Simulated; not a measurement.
LuPO4: gradients before and after relaxing the atoms

Start: a structure deposited in the COD (listed for 673 K).

Space group I4_1/amd:1 (No. 141); a = 6.8050, c = 5.9725 Å.

| site | Wyckoff | site symmetry | x | y | z |
| --- | --- | --- | --- | --- | --- |
| Lu | 4a | -4m2 | 0.0000 | 0.5000 | 0.2500 |
| P | 4b | -4m2 | 0.0000 | 0.0000 | 0.5000 |
| O | 16h | .m. | 0.0000 | 0.1775 | 0.3424 |

One atom of each set is listed; the run and its k-mesh use a cell of 12 atoms with edges of 5.66, 5.66, 5.66 Å.

All values are calculated (DFT, PBE, plane waves and PAW (field gradients read without the response of the frozen cores, which leaves them typically 4 to 6 % off), scalar-relativistic, 420 eV cutoff, Γ-centred 5×5×5 k-points, Fermi–Dirac smearing 0.02 eV), not measured.

The largest force at the start is 1.1 eV/Å. Relaxing the ions at fixed cell moves them by 0.031 Å at most (atom 5, O) and 0.026 Å rms.

```tsv
site	moved (Å)	first shell before	first shell after	V_zz before (10²¹ V/m²)	η before
Lu	0.000	8 O at 2.26–2.38 Å	8 O at 2.26–2.35 Å	-1.72	0.00
P	0.000	4 O at 1.53 Å	4 O at 1.55 Å	-0.52	0.00
O	0.031	1 P at 1.53 Å, 2 Lu at 2.26–2.38 Å	1 P at 1.55 Å, 2 Lu at 2.26–2.35 Å	9.04	0.29
```

**Question.** What are V_zz and η after the relaxation?

**Answer.** 

```
site  V_zz after  η after  change of V_zz
  Lu       -3.27     0.00           -1.55
   P       -0.81     0.00           -0.29
   O        9.55     0.21           +0.51
```

The largest change of V_zz is on Lu, from -1.72 to -3.27. In per cent, |V_zz| changes by +89 on Lu, +56 on P, +6 on O (all sites that start above 0.5).

Without spin–orbit coupling the gradients at and beside Lu can be off by some per cent, at some sites by more.
Before: At this cell the PBE pressure is 6 GPa, so with PBE the cell would grow if it were relaxed.

Cost: of two timed runs behind this (inputs of 12 atoms), the shorter needed 12 s of wall time and the longer 35 s, on one thread of Intel Xeon Platinum 8375C (Ice Lake). Launch command: `dft run input.yaml --threads 1 --pin off --max-ram 3072MiB --backend cpu --events-out ev --progress --plain --runs-dir out`. The hosts were shared, so the times are rough. The program was a development build.
